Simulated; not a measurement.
Input and command of a calculation (plane waves; scalar-relativistic PAW potentials unless the input names others):

```yaml
crystal:
  lattice:
    - [1.46700645, -2.7305418, 0.0]
    - [1.46700645, 2.7305418, 0.0]
    - [0.0, 0.0, 2.765686775]
  atoms:
    - { symbol: Ge, position: [0.5, 0.5, 0.0] }
basis:
  ecutwfc: "80 eV"
kpoints:
  mp_grid: { grid: [20, 20, 18] }
hamiltonian:
  xc: pbe
scf:
  occupations: { method: gaussian, width: 0.15 }
  max_iter: 50
output:
  forces: true
  eigenvalues: true
  stress: true
```

```bash
dft run input.yaml --threads 1 --pin off --max-ram 2560MiB --backend cpu --events-out ev --progress --plain --runs-dir out
```

Abridged log:
```
Pseudopotentials: kind: paw
Pseudopotential: Ge, paw, valence charge 14, recommended cutoff 420 eV (normal)
Functional definition: PBE
Crystal: 1 atom, lattice volume = 22.157 Å³
Basis set: ecut = 80 eV, 29 PW (Γ), exchange–correlation on 20×20×18 points (8 copies of the dense FFT grid, shifted against one another)
Bands: 11, of which v1, the nominal top of the filled ones, is band 7 counted from 1 (6 counted from 0)
Symmetry: 8 space group operations
Space group: Cmmm (ITA 65), of the structure as read, at distance tolerance 2.8e-5 Å
k-points: 1110 of 7200
Initial density: superposition of atomic densities (neutral atoms: chi_scale 0, normalization atom), corrected by the library's trained network
Initial wavefunctions: pseudopotential atomic-orbital guess
Functional: x = pbe(κ = 0.804, μ = 0.21951497), c = pbe(β = 0.06672455)
SCF iter   1: F=—  HF=-4037.418196 eV  |F-HF|=—  |Δ(HF+E_count)|=         —  Δρ=1.88e0  dr2=4.22e2  ethr=1.77e-3  ⟨swp⟩=1.0  Hψ=39881  notcnv=0
SCF iter   2: F=—  HF=-3747.000774 eV  |F-HF|=—  |Δ(HF+E_count)|=    2.90e2  Δρ=4.32e-1  dr2=2.04e1  ethr=1.77e-3  ⟨swp⟩=4.5  Hψ=69276  notcnv=0  defer=217
SCF iter   3: F=—  HF=-3735.384946 eV  |F-HF|=—  |Δ(HF+E_count)|=    1.16e1  Δρ=5.49e-2  dr2=5.27e-1  ethr=1.77e-3  ⟨swp⟩=2.9  Hψ=35091  notcnv=0  defer=221
SCF iter   4: F=—  HF=-3735.126206 eV  |F-HF|=—  |Δ(HF+E_count)|=   2.59e-1  Δρ=9.34e-3  dr2=2.23e-2  ethr=1.77e-3  ⟨swp⟩=2.1  Hψ=25994  notcnv=0  defer=223
SCF iter   5: F=—  HF=-3735.113390 eV  |F-HF|=—  |Δ(HF+E_count)|=   1.28e-2  Δρ=2.39e-3  dr2=1.03e-3  ethr=1.59e-4  ⟨swp⟩=1.2  Hψ=20766  notcnv=0  defer=219
SCF iter   6: F=—  HF=-3735.112924 eV  |F-HF|=—  |Δ(HF+E_count)|=   4.65e-4  Δρ=4.22e-4  dr2=3.63e-5  ethr=7.32e-6  ⟨swp⟩=1.6  Hψ=14540  notcnv=0  defer=219
SCF iter   7: F=—  HF=-3735.074098 eV  |F-HF|=—  |Δ(HF+E_count)|=   3.88e-2  Δρ=1.68e-4  dr2=4.55e-6  ethr=2.59e-7  ⟨swp⟩=2.0  Hψ=19925  notcnv=0  defer=219
SCF iter   8: F=—  HF=-3735.074098 eV  |F-HF|=—  |Δ(HF+E_count)|=   1.49e-8  Δρ=9.59e-5  dr2=1.39e-6  ethr=3.25e-8  ⟨swp⟩=1.0  Hψ=11987  notcnv=0  defer=219
SCF iter   9: F=-3735.074098 eV  HF=-3735.074098 eV  |F-HF|=5.42e-9  |Δ(HF+E_count)|=   1.51e-7  Δρ=6.07e-6  dr2=8.74e-9  ethr=7.14e-10  ⟨swp⟩=3.6  Hψ=57825  notcnv=0
Error: refused after 9 iterations: one_centre_occupation = 2.06e0 (threshold 2.00e0); read on the Ge atom at site 0 (counted from 0), in its partial waves of l = 0. The loop had accepted its state. The figure is how many electrons the atom's PAW partial-wave expansion lays in one spin orbital inside its sphere. Of a state that the partial waves describe, at an atom whose sphere does not reach far into another's, it is at most what a level can hold: about one, and more with the corrected tetrahedra; the threshold leaves room over one. Most likely the run has filled a ghost state, a level that t ...
```

Question: What should be changed?

Answer: The fault is a cutoff far too low (basis.ecutwfc: 420 → "80 eV", the first being the value of the sound run). Setting it back cures it. The log, from which this was withheld above, says: «Warning: basis.ecutwfc = 80 eV is below the records' recommended 420 eV, and the density's cutoff is lower with it unless basis.ecutrho_ratio is high enough to keep the records' density cutoff: compare with a run at a higher cutoff» The SCF loop closed, but the program refused the state that it reached. A reference run from the same start on usual settings converged with pressure -6.45 GPa, largest force 0.000 eV/Å, no gap on the mesh.

Time: 6.3 s on 1 thread of Intel(R) Xeon(R) Processor @ 2.70GHz (shared host), peak memory 0.31 GiB.